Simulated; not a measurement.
# LaSb2

The computed numbers are results of r²SCAN, scalar-relativistic (no spin polarisation) in a plane-wave PAW code at 500 eV, 6×6×2 k-mesh, Gaussian smearing of 0.05 eV; PAW files: the program's generated set soft_2.

```
CELL_PARAMETERS angstrom
3.17319 -3.11490 0.00000
3.17319 3.11490 0.00000
0.00000 0.00000 18.90824
ATOMIC_POSITIONS crystal
La 0.63489 0.36511 0.89005
La 0.36511 0.63489 0.10995
La 0.86511 0.13489 0.39005
La 0.13489 0.86511 0.60995
Sb 0.62919 0.37081 0.56119
Sb 0.37081 0.62919 0.43881
Sb 0.87081 0.12919 0.06119
Sb 0.12919 0.87081 0.93881
Sb 0.61964 0.88036 0.75000
Sb 0.88036 0.61964 0.25000
Sb 0.38036 0.11964 0.25000
Sb 0.11964 0.38036 0.75000
```

The chain of runs began from a structure of the Materials Project database, expanded in volume; all values here are this work's own. Such entries can be computed or ordered models and not known phases.

Cell and atoms are those of this level's equilibrium.

The cell has space group Cmce (read at 0.01 Å). In it the stress is -0.06, -0.05, -0.01, 0.00, 0.00, 0.00 GPa and the largest force component 0.006 eV/Å. Each change below starts from this cell, without further relaxation. Stress is in GPa, positive in compression, in the order xx, yy, zz, yz, xz, xy; energies are counted from the cell above and are free energies with the smearing's entropy, which match forces and stress in a metal.

Q: One atom was moved along a Cartesian axis, and these forces appeared. Which atom, and about how far?
| atom | Fx (eV/Å) | Fy | Fz |
| --- | --- | --- | --- |
| La1 | 0.000 | -0.003 | 0.000 |
| La2 | 0.012 | 0.012 | 0.004 |
| La3 | 0.012 | -0.004 | 0.004 |
| La4 | 0.000 | -0.004 | 0.001 |
| Sb5 | 0.000 | 0.006 | -0.002 |
| Sb6 | -0.001 | -0.006 | 0.002 |
| Sb7 | -0.001 | -0.006 | -0.001 |
| Sb8 | 0.000 | 0.006 | 0.001 |
| Sb9 | 0.000 | 0.001 | 0.000 |
| Sb10 | -0.004 | -0.001 | 0.000 |
| Sb11 | -0.020 | -0.001 | -0.007 |
| Sb12 | 0.000 | 0.001 | 0.000 |

A: Atom 11 (Sb) is moved by 0.02 Å along x; the energy changes by 0.2 meV per cell.

Q: What stress follows from an engineering strain of -2 % in xy, atoms carried along?

A: -0.04, -0.04, -0.01, 0.00, 0.00, 0.61 GPa; the energy changes by 14.3 meV per cell.
```tsv
atom	Fx (eV/Å)	Fy	Fz
La1	0.012	-0.003	0.000
La2	-0.012	0.003	0.000
La3	-0.012	0.003	0.000
La4	0.012	-0.003	0.000
Sb5	-0.006	0.006	-0.001
Sb6	0.006	-0.006	0.001
Sb7	0.006	-0.006	-0.001
Sb8	-0.006	0.006	0.001
Sb9	-0.004	0.001	-0.015
Sb10	0.004	-0.001	-0.015
Sb11	0.004	-0.001	0.015
Sb12	-0.004	0.001	0.015
```
The change of the stress over the strain gives a clamped-atom stiffness of about 30 GPa for this component.
In a harmonic crystal the energy would rise by V(½Cε² − σ₀ε), with σ₀ the stress of the unstrained cell, = 14.2 meV, which matches.

Q: All atoms and the cell are disturbed at random:
```
CELL_PARAMETERS angstrom
3.17458 -3.09009 0.01252
3.18155 3.09719 0.01399
0.07901 0.00446 19.13013
ATOMIC_POSITIONS crystal
La 0.63875 0.36944 0.88841
La 0.37029 0.63589 0.11168
La 0.87113 0.14586 0.39016
La 0.13900 0.87006 0.61358
Sb 0.63857 0.37007 0.55971
Sb 0.36488 0.63068 0.43961
Sb 0.86764 0.13146 0.06102
Sb 0.11767 0.86218 0.93907
Sb 0.63050 0.88612 0.74716
Sb 0.87060 0.60971 0.24721
Sb 0.37918 0.11520 0.25021
Sb 0.11179 0.37333 0.75220
```
Give the energy change, the stress and the forces.

A: 94.1 meV per cell; stress -0.30, 0.35, -0.60, 0.02, -0.13, -0.12 GPa.
```tsv
atom	Fx (eV/Å)	Fy	Fz
La1	-0.401	0.088	0.161
La2	-0.161	0.137	-0.216
La3	-0.354	-0.014	-0.083
La4	-0.026	-0.155	-0.388
Sb5	-0.009	0.217	0.058
Sb6	0.281	-0.101	0.083
Sb7	0.081	-0.174	-0.096
Sb8	0.350	0.017	0.093
Sb9	-0.013	0.018	0.301
Sb10	0.078	0.023	0.239
Sb11	0.069	-0.014	0.022
Sb12	0.104	-0.041	-0.175
```

No spin–orbit coupling, a notable omission for heavy elements.

The structure combines short Sb–Sb dumbbells with nearly square, planar Sb nets, separated by La. In a simple Zintl count, La³⁺ supplies the electrons for singly bonded Sb₂⁴⁻ pairs and for net atoms close to Sb⁻, whose in-plane p bands stay partly filled and form delocalised, electron-rich multicentre bonds.

The single-atom displacement fits this picture. Most of the balancing force appears on the two La atoms flanking the net, 0.012 eV/Å each, whereas the neighbouring net atom Sb10 is pushed the opposite way, at -0.004 eV/Å. An ordinary spring would drag it along. This suggests that the net itself offers little resistance to unequal Sb–Sb contacts, as expected for a square net prone to Peierls-type distortion, and that the La layers help to hold it in place. The restoring force on Sb11 shows stability only against this particular displacement, which repeats in every cell; a charge-density wave with a longer period remains untested.

Run times: 4 timed runs behind this (r2SCAN single point; inputs of 12 atoms) took 97 s to 5.5 min of wall time each, on 4 threads of Arm Neoverse N1. Launch command: `dft run input.yaml --threads 4 --pin off --max-ram 8192MiB --backend cpu --events-out ev --progress --plain --runs-dir out`. The hosts were shared, so the times are rough. The program was a development build.
